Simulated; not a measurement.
Input, command and steps of a relaxation.

```yaml
crystal:
  lattice:
    - [8.5879292904, 0.0, 0.0]
    - [0.0, 4.4155358977, 0.0]
    - [0.0, 0.0, 8.1089788674]
  atoms:
    - { symbol: Pb, position: [-0.0287068686, 0.5, 0.1733376932] }
    - { symbol: Pb, position: [0.5287068686, 0.5, 0.1733376932] }
    - { symbol: Pb, position: [0.25, 0.0, 0.8724432039] }
    - { symbol: Pb, position: [0.75, 0.0, 0.8070885022] }
    - { symbol: Br, position: [0.0024348841, 0.5, 0.6618867736] }
    - { symbol: Br, position: [0.4975651159, 0.5, 0.6618867736] }
    - { symbol: Br, position: [0.25, 0.0, 0.3302349998] }
    - { symbol: Br, position: [0.75, 0.0, 0.3504747828] }
    - { symbol: F, position: [0.25, 0.5, 0.0085731198] }
    - { symbol: F, position: [0.75, 0.5, -0.0427489326] }
    - { symbol: F, position: [0.5182166659, 0.0, 0.0036620063] }
    - { symbol: F, position: [-0.0182166659, 0.0, 0.0036620063] }
    - { symbol: Mg, position: [0.25, 0.5, 0.4961613788] }
basis:
  ecutwfc: 420
kpoints:
  mp_grid: { grid: [4, 8, 4] }
hamiltonian:
  xc: pbe
  dispersion: d3bj
scf:
  occupations: { method: gaussian, width: 0.1 }
output:
  forces: true
  stress: true
  eigenvalues: true
relax:
  adjacent_minimum: "off"
  f_tol: 0.025
  max_steps: 70
  cell: { stress_tol: 0.12 }
```

```bash
dft run input.yaml --threads 2 --pin off --max-ram 5120MiB --backend cpu --events-out ev --progress --plain --runs-dir out
```

Level of theory: DFT PBE+D3(BJ), scalar-relativistic, plane waves, PAW.

Of 18 frames 10 are shown, positions in Å and forces in eV/Å; the SCF threshold varies from step to step. Steps run on the plane waves of an earlier cell, with a Pulay correction in the pressure. The basis is chosen afresh for the last frame, the zero of the energies, and at times for earlier ones too; energy and pressure step there, also at an unchanged geometry. The mark taken_back stands on steps that the optimiser undid.

```xyz
13
Lattice="8.5879 0.0000 0.0000 0.0000 4.4155 0.0000 0.0000 0.0000 8.1090" Properties=species:S:1:pos:R:3:forces:R:3 pbc="T T T" step=1 free_energy_over_end_meV_per_atom=49.99 pressure_GPa=0.07
Pb   -0.2465    2.2078    1.4056   -0.1072    0.0000    0.0924
Pb    4.5405    2.2078    1.4056    0.1072    0.0000    0.0924
Pb    2.1470    0.0000    7.0746    0.0000    0.0000    0.0315
Pb    6.4409    0.0000    6.5447    0.0000    0.0000    0.0563
Br    0.0209    2.2078    5.3672    0.0509    0.0000    0.0114
Br    4.2731    2.2078    5.3672   -0.0509    0.0000    0.0114
Br    2.1470    0.0000    2.6779    0.0000    0.0000    0.0564
Br    6.4409    0.0000    2.8420    0.0000    0.0000    0.0295
F     2.1470    2.2078    0.0695    0.0000    0.0000   -0.0452
F     6.4409    2.2078   -0.3467    0.0000    0.0000   -0.1051
F     4.4504    0.0000    0.0297   -0.0193    0.0000   -0.0580
F    -0.1564    0.0000    0.0297    0.0193    0.0000   -0.0580
Mg    2.1470    2.2078    4.0234    0.0000    0.0000   -0.1149
13
Lattice="8.3839 0.0000 0.0000 0.0000 4.4309 0.0000 0.0000 0.0000 8.2894" Properties=species:S:1:pos:R:3:forces:R:3 pbc="T T T" step=3 free_energy_over_end_meV_per_atom=29.38 pressure_GPa=0.17
Pb   -0.4638    2.2154    1.4702   -0.2019    0.0000    0.2210
Pb    4.6557    2.2154    1.4702    0.2019    0.0000    0.2210
Pb    2.0960    0.0000    7.2493    0.0000    0.0000    0.4218
Pb    6.2879    0.0000    6.6407    0.0000    0.0000    0.1036
Br    0.0858    2.2154    5.5690    0.2357    0.0000   -0.2439
Br    4.1061    2.2154    5.5690   -0.2357    0.0000   -0.2439
Br    2.0960    0.0000    2.7714    0.0000    0.0000    0.1276
Br    6.2879    0.0000    3.0560    0.0000    0.0000    0.3332
F     2.0960    2.2154    0.0166    0.0000    0.0000   -0.0642
F     6.2879    2.2154   -0.6036    0.0000    0.0000   -0.4241
F     4.3688    0.0000    0.0136    0.0242    0.0000   -0.0228
F    -0.1768    0.0000    0.0136   -0.0242    0.0000   -0.0228
Mg    2.0960    2.2154    4.0661    0.0000    0.0000   -0.4070
13
Lattice="8.3655 0.0000 0.0000 0.0000 4.4447 0.0000 0.0000 0.0000 8.3695" Properties=species:S:1:pos:R:3:forces:R:3 pbc="T T T" step=5 free_energy_over_end_meV_per_atom=7.77 pressure_GPa=0.30
Pb   -0.5432    2.2223    1.5636   -0.1529    0.0000    0.0937
Pb    4.7259    2.2223    1.5636    0.1529    0.0000    0.0937
Pb    2.0914    0.0000    7.5718    0.0000    0.0000   -0.2204
Pb    6.2741    0.0000    6.7146    0.0000    0.0000   -0.1136
Br    0.1923    2.2223    5.5601    0.1541    0.0000   -0.1492
Br    3.9905    2.2223    5.5601   -0.1541    0.0000   -0.1492
Br    2.0914    0.0000    2.6621    0.0000    0.0000    0.0947
Br    6.2741    0.0000    3.1749    0.0000    0.0000    0.3140
F     2.0914    2.2223    0.0841    0.0000    0.0000    0.0933
F     6.2741    2.2223   -0.8074    0.0000    0.0000    0.0333
F     4.4156    0.0000    0.0506    0.0781    0.0000    0.0237
F    -0.2328    0.0000    0.0506   -0.0781    0.0000    0.0237
Mg    2.0914    2.2223    3.9138    0.0000    0.0000   -0.1379
13
Lattice="8.4607 0.0000 0.0000 0.0000 4.4380 0.0000 0.0000 0.0000 8.3657" Properties=species:S:1:pos:R:3:forces:R:3 pbc="T T T" step=7 free_energy_over_end_meV_per_atom=3.37 pressure_GPa=-0.06
Pb   -0.5877    2.2190    1.6229   -0.0377    0.0000   -0.0495
Pb    4.8180    2.2190    1.6229    0.0377    0.0000   -0.0495
Pb    2.1152    0.0000    7.5698    0.0000    0.0000   -0.0770
Pb    6.3455    0.0000    6.7272    0.0000    0.0000   -0.0681
Br    0.2547    2.2190    5.5146    0.0287    0.0000   -0.0478
Br    3.9756    2.2190    5.5146   -0.0287    0.0000   -0.0478
Br    2.1152    0.0000    2.6010    0.0000    0.0000    0.0058
Br    6.3455    0.0000    3.2547    0.0000    0.0000    0.2515
F     2.1152    2.2190    0.0805    0.0000    0.0000    0.0911
F     6.3455    2.2190   -0.8349    0.0000    0.0000    0.0935
F     4.5291    0.0000    0.0727   -0.0769    0.0000   -0.0310
F    -0.2988    0.0000    0.0727    0.0769    0.0000   -0.0310
Mg    2.1152    2.2190    3.8267    0.0000    0.0000   -0.0400
13
Lattice="8.5456 0.0000 0.0000 0.0000 4.3925 0.0000 0.0000 0.0000 8.3199" Properties=species:S:1:pos:R:3:forces:R:3 pbc="T T T" step=9 free_energy_over_end_meV_per_atom=1.22 pressure_GPa=0.01
Pb   -0.6097    2.1963    1.6287    0.0115    0.0000   -0.0202
Pb    4.8824    2.1963    1.6287   -0.0115    0.0000   -0.0202
Pb    2.1364    0.0000    7.4756    0.0000    0.0000    0.0749
Pb    6.4092    0.0000    6.6857    0.0000    0.0000   -0.0252
Br    0.2821    2.1963    5.4666   -0.0015    0.0000    0.0111
Br    3.9907    2.1963    5.4666    0.0015    0.0000    0.0111
Br    2.1364    0.0000    2.5404    0.0000    0.0000   -0.0072
Br    6.4092    0.0000    3.3323    0.0000    0.0000    0.0654
F     2.1364    2.1963    0.1068    0.0000    0.0000   -0.0236
F     6.4092    2.1963   -0.7945    0.0000    0.0000    0.0002
F     4.5686    0.0000    0.0677   -0.0564    0.0000   -0.0302
F    -0.2958    0.0000    0.0677    0.0564    0.0000   -0.0302
Mg    2.1364    2.1963    3.7672    0.0000    0.0000   -0.0057
13
Lattice="8.5855 0.0000 0.0000 0.0000 4.3722 0.0000 0.0000 0.0000 8.3900" Properties=species:S:1:pos:R:3:forces:R:3 pbc="T T T" step=10 free_energy_over_end_meV_per_atom=1.46 pressure_GPa=-0.25 taken_back
Pb   -0.6172    2.1861    1.6236    0.0433    0.0000    0.0056
Pb    4.9099    2.1861    1.6236   -0.0433    0.0000    0.0056
Pb    2.1464    0.0000    7.5547    0.0000    0.0000    0.0535
Pb    6.4391    0.0000    6.7181    0.0000    0.0000    0.0289
Br    0.2915    2.1861    5.5156   -0.0134    0.0000    0.0184
Br    4.0013    2.1861    5.5156    0.0134    0.0000    0.0184
Br    2.1464    0.0000    2.5669    0.0000    0.0000    0.0113
Br    6.4391    0.0000    3.3643    0.0000    0.0000    0.0370
F     2.1464    2.1861    0.1177    0.0000    0.0000   -0.0155
F     6.4391    2.1861   -0.8187    0.0000    0.0000    0.0062
F     4.5660    0.0000    0.0806    0.0126    0.0000   -0.0875
F    -0.2732    0.0000    0.0806   -0.0126    0.0000   -0.0875
Mg    2.1464    2.1861    3.8125    0.0000    0.0000    0.0056
13
Lattice="8.5530 0.0000 0.0000 0.0000 4.3793 0.0000 0.0000 0.0000 8.3461" Properties=species:S:1:pos:R:3:forces:R:3 pbc="T T T" step=12 free_energy_over_end_meV_per_atom=0.28 pressure_GPa=0.04
Pb   -0.6079    2.1896    1.6235   -0.0193    0.0000   -0.0024
Pb    4.8844    2.1896    1.6235    0.0193    0.0000   -0.0024
Pb    2.1383    0.0000    7.5152    0.0000    0.0000    0.0021
Pb    6.4148    0.0000    6.6895    0.0000    0.0000   -0.0050
Br    0.2856    2.1896    5.4898   -0.0024    0.0000   -0.0008
Br    3.9909    2.1896    5.4898    0.0024    0.0000   -0.0008
Br    2.1383    0.0000    2.5512    0.0000    0.0000   -0.0044
Br    6.4148    0.0000    3.3568    0.0000    0.0000   -0.0018
F     2.1383    2.1896    0.1156    0.0000    0.0000    0.0034
F     6.4148    2.1896   -0.8038    0.0000    0.0000    0.0085
F     4.5584    0.0000    0.0599   -0.0195    0.0000   -0.0102
F    -0.2819    0.0000    0.0599    0.0195    0.0000   -0.0102
Mg    2.1383    2.1896    3.7869    0.0000    0.0000    0.0241
13
Lattice="8.5317 0.0000 0.0000 0.0000 4.3560 0.0000 0.0000 0.0000 8.4331" Properties=species:S:1:pos:R:3:forces:R:3 pbc="T T T" step=14 free_energy_over_end_meV_per_atom=0.17 pressure_GPa=0.03
Pb   -0.6080    2.1780    1.6237    0.0638    0.0000    0.0007
Pb    4.8738    2.1780    1.6237   -0.0638    0.0000    0.0007
Pb    2.1329    0.0000    7.5833    0.0000    0.0000    0.0148
Pb    6.3988    0.0000    6.7439    0.0000    0.0000    0.0271
Br    0.2762    2.1780    5.5604   -0.0017    0.0000   -0.0074
Br    3.9897    2.1780    5.5604    0.0017    0.0000   -0.0074
Br    2.1329    0.0000    2.6084    0.0000    0.0000   -0.0032
Br    6.3988    0.0000    3.3829    0.0000    0.0000   -0.0089
F     2.1329    2.1780    0.1116    0.0000    0.0000    0.0170
F     6.3988    2.1780   -0.8115    0.0000    0.0000    0.0050
F     4.5313    0.0000    0.0477    0.0174    0.0000   -0.0084
F    -0.2655    0.0000    0.0477   -0.0174    0.0000   -0.0084
Mg    2.1329    2.1780    3.8667    0.0000    0.0000   -0.0215
13
Lattice="8.5342 0.0000 0.0000 0.0000 4.3511 0.0000 0.0000 0.0000 8.4432" Properties=species:S:1:pos:R:3:forces:R:3 pbc="T T T" step=16 free_energy_over_end_meV_per_atom=0.13 pressure_GPa=0.05
Pb   -0.6047    2.1756    1.6307    0.0100    0.0000   -0.0067
Pb    4.8718    2.1756    1.6307   -0.0100    0.0000   -0.0067
Pb    2.1335    0.0000    7.5960    0.0000    0.0000   -0.0113
Pb    6.4006    0.0000    6.7627    0.0000    0.0000   -0.0204
Br    0.2778    2.1756    5.5622    0.0050    0.0000   -0.0042
Br    3.9893    2.1756    5.5622   -0.0050    0.0000   -0.0042
Br    2.1335    0.0000    2.6042    0.0000    0.0000   -0.0027
Br    6.4006    0.0000    3.3862    0.0000    0.0000   -0.0051
F     2.1335    2.1756    0.1167    0.0000    0.0000    0.0166
F     6.4006    2.1756   -0.8155    0.0000    0.0000    0.0376
F     4.5357    0.0000    0.0461    0.0041    0.0000    0.0024
F    -0.2686    0.0000    0.0461   -0.0041    0.0000    0.0024
Mg    2.1335    2.1756    3.8663    0.0000    0.0000    0.0024
13
Lattice="8.5344 0.0000 0.0000 0.0000 4.3537 0.0000 0.0000 0.0000 8.4436" Properties=species:S:1:pos:R:3:forces:R:3 pbc="T T T" step=18 free_energy_over_end_meV_per_atom=0.00 pressure_GPa=0.01
Pb   -0.6041    2.1769    1.6287    0.0020    0.0000    0.0025
Pb    4.8713    2.1769    1.6287   -0.0020    0.0000    0.0025
Pb    2.1336    0.0000    7.5961    0.0000    0.0000    0.0007
Pb    6.4008    0.0000    6.7630    0.0000    0.0000   -0.0048
Br    0.2775    2.1769    5.5609    0.0017    0.0000    0.0034
Br    3.9897    2.1769    5.5609   -0.0017    0.0000    0.0034
Br    2.1336    0.0000    2.6045    0.0000    0.0000   -0.0004
Br    6.4008    0.0000    3.3853    0.0000    0.0000   -0.0052
F     2.1336    2.1769    0.1195    0.0000    0.0000   -0.0004
F     6.4008    2.1769   -0.8079    0.0000    0.0000    0.0047
F     4.5362    0.0000    0.0455    0.0011    0.0000   -0.0013
F    -0.2690    0.0000    0.0455   -0.0011    0.0000   -0.0013
Mg    2.1336    2.1769    3.8655    0.0000    0.0000   -0.0039
```

It took 9.7 min on 2 threads of Intel(R) Xeon(R) Platinum 8488C (Sapphire Rapids), on a shared host, peak memory 1.1 GiB.

Spin–orbit coupling is left out, which can shift energies with elements as heavy as these.